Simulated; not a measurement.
CH2Cl2 on the (111) surface of GaSb, space group F-43m (No. 216) (top face towards +c; held atoms: 1, 2, 3, 4, 5, 6, 7, 8), one molecule per 65.1 Å². Starting structure (random tilt, lowest atom H over a hollow Sb-Ga site; the molecule's atoms stand last):

```
CELL_PARAMETERS angstrom
8.66808 0.00000 0.00000
-4.33404 7.50678 0.00000
0.00000 0.00000 24.68601
ATOMIC_POSITIONS crystal
Sb 0.50000 0.00000 0.32407
Sb 0.50000 0.50000 0.32407
Sb 0.00000 0.00000 0.32407
Sb 0.00000 0.50000 0.32407
Ga 0.16667 0.83333 0.35991
Ga 0.16667 0.33333 0.35991
Ga 0.66667 0.83333 0.35991
Ga 0.66667 0.33333 0.35991
Sb 0.66667 0.83333 0.47362
Sb 0.66667 0.33333 0.47362
Sb 0.16667 0.83333 0.47362
Sb 0.16667 0.33333 0.47362
Ga 0.33333 0.66667 0.50433
Ga 0.33333 0.16667 0.50433
Ga 0.83333 0.66667 0.50433
Ga 0.83333 0.16667 0.50433
Cl 0.02089 0.42388 0.63325
C 0.97676 0.54074 0.58199
Cl 0.12068 0.77374 0.59061
H 0.00000 0.50000 0.54159
H 0.83620 0.50902 0.58502
```

Theory: DFT PBE+D3(BJ), scalar-relativistic, plane waves, PAW. Cutoff 420 eV; k points 3×3×1 on the computed 21-atom cell (Γ-centred); Gaussian smearing, width 0.10 eV; no spin polarisation. A dipole correction removes the field between periodic images along c.

E_ads is per molecule, from the clean relaxed slab and the free relaxed molecule; negative means bound; no zero-point or thermal terms, forces under 0.04 eV/Å, and the free molecule is spin-polarised where open-shell. Heights count from the highest slab atom.

(1) What does it relax to?

Each end is the local minimum that its start leads to.

## Answers

(1) E_ads = -0.46 eV; the molecule stays whole. Final structure after 24 steps:

```xyz
21
Lattice="8.6681 0.0000 0.0000 -4.3340 7.5068 0.0000 0.0000 0.0000 24.6860" Properties=species:S:1:pos:R:3 pbc="T T T"
Sb    4.3340    0.0000    8.0000
Sb    2.1670    3.7534    8.0000
Sb    0.0000    0.0000    8.0000
Sb   -2.1670    3.7534    8.0000
Ga   -2.1670    6.2556    8.8847
Ga    0.0000    2.5023    8.8847
Ga    2.1670    6.2556    8.8847
Ga    4.3340    2.5023    8.8847
Sb    2.1209    6.2510   11.7195
Sb    4.1218    2.4061   11.6692
Sb   -2.2110    6.4541   11.6759
Sb    0.1543    2.3910   11.6417
Ga   -0.1222    4.9440   12.1509
Ga    2.1284    1.2541   13.1936
Ga    4.3596    4.9649   12.1448
Ga    6.4728    1.3410   12.1387
Cl   -2.0163    1.8185   15.2398
C    -2.0906    3.5946   15.0905
Cl   -0.5134    4.3790   15.3343
H    -2.4363    3.8304   14.0752
H    -2.7778    3.9664   15.8538
```

Wall time of the runs, where recorded: PBE+D3(BJ) cell relaxation (2 atoms), 2.3 s; PBE+D3(BJ) single point (3 runs, 5 to 21 atoms), 5.2 to 34 s each; PBE+D3(BJ) relaxation (4 runs, 16 to 21 atoms), 23 s to 23 min each. They ran on 4 threads of AMD EPYC 9R45 (Zen 5) or Intel Xeon Platinum 8488C (Sapphire Rapids). Launch command of the longest: `dft run input.yaml --threads 4 --pin off --max-ram 10240MiB --backend cpu --events-out ev --progress --plain --runs-dir out`. Each time covers all that its run computed. The hosts were shared, and the program was a development build.
